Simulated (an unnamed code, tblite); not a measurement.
## A script for Ca$_{4}$Bi$_{2}$O (GFN2-xTB)

These are simulated results from tblite 0.8.0, not measurements. The cell began as a database structure and was relaxed with r2SCAN in plane waves (unnamed code). It may be hypothetical. All runs are without spin polarisation.

The symmetry is I4/mmm (No. 139, tetragonal); conventional cell a = 4.735 Å, c = 16.517 Å, 26.45 Å³ an atom. Ca has 1 O at 2.69 Å and 5 Bi at 3.24–3.37 Å; Ca has 2 O at 2.37 Å and 4 Bi at 3.31 Å; Bi has 9 Ca at 3.24–3.37 Å; O has 6 Ca at 2.37–2.69 Å.

tblite solves periodic systems at the zone centre alone, so the script builds a cluster of 2×2×1 conventional cells (56 atoms), which folds in a coarse mesh of k points.

The script, run.py:

```python
import json
from ase import Atoms
from ase.build import make_supercell
from ase.units import Bohr, GPa, Hartree
from tblite.interface import Calculator

atoms = Atoms(['Ca', 'Ca', 'Ca', 'Ca', 'Bi', 'Bi', 'O'],
              cell=[[-2.36735488, 2.36735488, 8.2586933], [2.36735488, -2.36735488, 8.2586933], [2.36735488, 2.36735488, -8.2586933]],
              scaled_positions=[[0.336843363, 0.336843363, 0.0], [0.5, 0.0, 0.5], [0.663156637, 0.663156637, 0.0], [0.0, 0.5, 0.5], [0.14044598, 0.14044598, 0.0], [0.85955402, 0.85955402, 0.0], [0.5, 0.5, 0.0]],
              pbc=True)
cluster = make_supercell(atoms, [[0, 2, 2], [2, 0, 2], [1, 1, 0]])
calc = Calculator('GFN2-xTB', cluster.numbers, cluster.positions / Bohr, lattice=cluster.cell[:] / Bohr, periodic=cluster.pbc)
calc.set('temperature', 0.02 / Hartree)
calc.set('max-iter', 150)
res = calc.singlepoint()
levels = res.get('orbital-energies') * Hartree
nv = round(res.get('orbital-occupations').sum() / 2)
cells = len(cluster) // len(atoms)
out = {'energy_per_cell': res.get('energy') * Hartree / cells, 'homo': levels[nv - 1], 'lumo': levels[nv],
       'stress': (-res.get('virial') * Hartree / cluster.get_volume() / GPa).tolist(), 'charges': res.get('charges')[:len(atoms)].tolist(), 'electrons': 2 * nv / cells}
json.dump(out, open('results.json', 'w'))
for key, value in out.items():
    print(key, value)
```

Command: `python run.py`.

The log:

```
------------------------------------------------------------
  cycle        total energy    energy error   density error
------------------------------------------------------------
      1     -71.52546061951  -7.1651394E+01   5.8792627E-01
      2     -77.93955938631  -6.4140988E+00   4.5410311E-01
      3     -82.85283070333  -4.9132713E+00   3.7916515E-01
      4     -85.59182285284  -2.7389921E+00   1.3733566E-01
      5     -84.55151542029   1.0403074E+00   5.1149293E-01
      6     -84.49315440427   5.8361016E-02   4.1191339E-01
      7     -85.69853356690  -1.2053792E+00   2.3628959E-01
      8     -85.62795914287   7.0574424E-02   1.9969087E-01
      9     -85.90988903781  -2.8192989E-01   1.1440628E-01
     10     -85.99187902109  -8.1989983E-02   6.6694572E-02
     11     -85.98684833013   5.0306910E-03   5.9687513E-02
     12     -86.05087249568  -6.4024166E-02   3.8546502E-02
     13     -86.06826223560  -1.7389740E-02   2.5148354E-02
     14     -86.01994129424   4.8320941E-02   3.5455506E-02
     15     -86.03702637458  -1.7085080E-02   4.0727442E-02
     16     -86.06397774061  -2.6951366E-02   3.7778661E-02
     17     -86.05148259628   1.2495144E-02   4.1050572E-02
     18     -86.05498299961  -3.5004033E-03   3.5006336E-02
     19     -86.08430491083  -2.9321911E-02   2.3673439E-02
     20     -86.08482674298  -5.2183215E-04   2.2781607E-02
     21     -86.08468768086   1.3906212E-04   2.1531779E-02
     22     -86.08442209117   2.6558969E-04   1.7659137E-02
     23     -86.08601066851  -1.5885773E-03   1.2451723E-02
     24     -86.08607967470  -6.9006186E-05   1.2231491E-02
     25     -86.08575506329   3.2461141E-04   1.2006391E-02
     26     -86.08635506723  -6.0000394E-04   7.5042855E-03
     27     -86.08316724162   3.1878256E-03   8.3317599E-03
     28     -86.08576922961  -2.6019880E-03   5.4148994E-03
     29     -86.08577231852  -3.0889163E-06   5.1942953E-03
     30     -86.08641905068  -6.4673216E-04   3.5585659E-03
     31     -86.08636496445   5.4086237E-05   3.4819059E-03
     32     -86.08603346987   3.3149457E-04   4.4008021E-03
     33     -86.08630077073  -2.6730086E-04   3.4587436E-03
     34     -86.08649433732  -1.9356659E-04   2.5692065E-03
     35     -86.08649593580  -1.5984796E-06   2.5702116E-03
     36     -86.08649191847   4.0173332E-06   2.5910607E-03
     37     -86.08643424359   5.7674881E-05   2.6359213E-03
     38     -86.08644571960  -1.1476012E-05   2.4638416E-03
     39     -86.08655407054  -1.0835094E-04   1.9643066E-03
     40     -86.08658453199  -3.0461446E-05   1.8093402E-03
     41     -86.08662677242  -4.2240429E-05   1.6450534E-03
     42     -86.08665831544  -3.1543026E-05   1.3581649E-03
     43     -86.08667044337  -1.2127922E-05   1.2218121E-03
     44     -86.08666321288   7.2304901E-06   1.2854000E-03
     45     -86.08666817349  -4.9606118E-06   1.2863164E-03
     46     -86.08668191403  -1.3740538E-05   1.0030410E-03
     47     -86.08668726405  -5.3500293E-06   8.7275944E-04
     48     -86.08667769482   9.5692360E-06   8.3839009E-04
     49     -86.08668394325  -6.2484272E-06   7.0926337E-04
     50     -86.08668953903  -5.5957869E-06   5.8074945E-04
     51     -86.08668993148  -3.9244351E-07   5.7155533E-04
     52     -86.08668768545   2.2460236E-06   5.8646842E-04
     53     -86.08669027986  -2.5944049E-06   4.3782422E-04
     54     -86.08669100263  -7.2276758E-07   3.9185694E-04
     55     -86.08668970585   1.2967770E-06   4.4952878E-04
     56     -86.08668991130  -2.0544883E-07   3.8753670E-04
     57     -86.08669009062  -1.7932200E-07   2.9487243E-04
     58     -86.08669142716  -1.3365455E-06   2.2793477E-04
     59     -86.08669081405   6.1311320E-07   2.4989252E-04
     60     -86.08669087654  -6.2487032E-08   2.5037036E-04
     61     -86.08669126709  -3.9055256E-07   2.2862969E-04
     62     -86.08669164241  -3.7532342E-07   2.0204796E-04
     63     -86.08669155874   8.3669647E-08   2.0939306E-04
     64     -86.08669086514   6.9360753E-07   2.3570559E-04
     65     -86.08669055060   3.1453536E-07   2.3746207E-04
     66     -86.08669177025  -1.2196487E-06   1.6469426E-04
     67     -86.08669281182  -1.0415690E-06   9.4857416E-05
     68     -86.08669293932  -1.2750070E-07   8.2530054E-05
     69     -86.08669292944   9.8795425E-09   7.7256318E-05
     70     -86.08669260441   3.2503078E-07   1.1262437E-04
     71     -86.08669258252   2.1889505E-08   9.5873317E-05
     72     -86.08669256737   1.5152054E-08   9.3042980E-05
     73     -86.08669256475   2.6133335E-09   9.0463592E-05
     74     -86.08669246931   9.5441322E-08   9.8940160E-05
     75     -86.08669217384   2.9547080E-07   1.2124205E-04
     76     -86.08669262205  -4.4820831E-07   8.4776464E-05
     77     -86.08669262302  -9.7183772E-10   8.4676404E-05
     78     -86.08669261083   1.2195329E-08   8.6970991E-05
     79     -86.08669292624  -3.1540894E-07   4.6526180E-05
     80     -86.08669296885  -4.2615866E-08   3.6165173E-05
     81     -86.08669292876   4.0095955E-08   4.2525705E-05
     82     -86.08669290026   2.8499272E-08   4.8119657E-05
     83     -86.08669288444   1.5819325E-08   5.0951740E-05
     84     -86.08669301029  -1.2585305E-07   1.9463081E-05
------------------------------------------------------------

energy_per_cell -292.8172793830274
homo -7.9654729436040626
lumo -7.965472906428555
stress [[-0.8359330985304968, -1.3833887743671117e-07, 3.1219958637621014e-07], [-1.3833887737684462e-07, -0.8359324334361146, 3.1246421680831166e-07], [3.121995863838388e-07, 3.124642168208455e-07, -4.842647363548259]]
charges [0.476247328966357, 0.3699785114945475, 0.47627377815579686, 0.3699774873395766, -0.4661270064307894, -0.46625564979461576, -0.7600205200998091]
electrons 24.0
```

The cycle table is in hartree for the whole cluster, and the lines after it are in eV (the energy for one cell). The printed stress is in GPa and positive in compression, and the pressure is its mean diagonal.

GFN2-xTB gives no gap at the points read. On the same cell, plane-wave PBE (unnamed code, 8×8×8 k points and the special points) gives a gap of 0.81 eV and r2SCAN a gap of 1.19 eV; on shared hosts these took about 27 and 61 core-seconds on the 7-atom cell. Spin-orbit coupling, left out in all these runs, can cut or reorder the gap by tenths of an eV, up to about 1 eV with Pb or Bi. This method closes a gap that PBE finds, a failure in kind.

The pressure on this cell is -2.2 GPa (positive in compression).

xTB was fitted mostly to molecules, and a small cluster samples few k points, so gaps, pressures and kinks along a curve can be far from a solid's.

Spin-orbit coupling is left out; in compounds of Pb, Bi, Tl or Hg it can lower a gap by up to about 1 eV, split its edges or invert the bands.
